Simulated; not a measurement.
## BPO$_{4}$: zone-centre modes

Method: DFT PBEsol, scalar-relativistic, plane waves, PAW. Plane waves to 420 eV; Γ-centred k mesh 8×8×8; fixed occupations. No spin polarisation. Phonons by linear response, acoustic sum rule imposed.

Relaxed structure:
```
CELL_PARAMETERS angstrom
-2.18931 2.18931 3.33333
2.18931 -2.18931 3.33333
2.18931 2.18931 -3.33333
ATOMIC_POSITIONS crystal
B 0.75000 0.25000 0.50000
P 0.00000 0.00000 0.00000
O 0.38626 0.26472 0.39702
O 0.73528 0.13230 0.12154
O 0.86770 0.98923 0.60298
O 0.01077 0.61374 0.87846
```

**Question.** Give the high-frequency dielectric tensor ε∞.

**Answer.**
```
2.64 0.00 0.00
0.00 2.64 0.00
0.00 0.00 2.66
```

**Question.** Give the Born effective charges.

**Answer.**
```
      atom Z*xx Z*yy Z*zz mean
B (atom 1)   2.72   2.72   2.84   2.76
P (atom 2)   3.72   3.72   3.77   3.74
O (atom 3)  -1.06  -2.16  -1.65  -1.62
```

**Question.** How large is the static dielectric tensor with the ions free to move, and what share of it is ionic?

**Answer.**
```
4.8 0.0 0.0
0.0 4.8 0.0
0.0 0.0 5.2
```
The ions give 46 % of its trace.

Cost: 1 run of about 7.4 core-minutes, on Arm Neoverse V2 (shared hosts).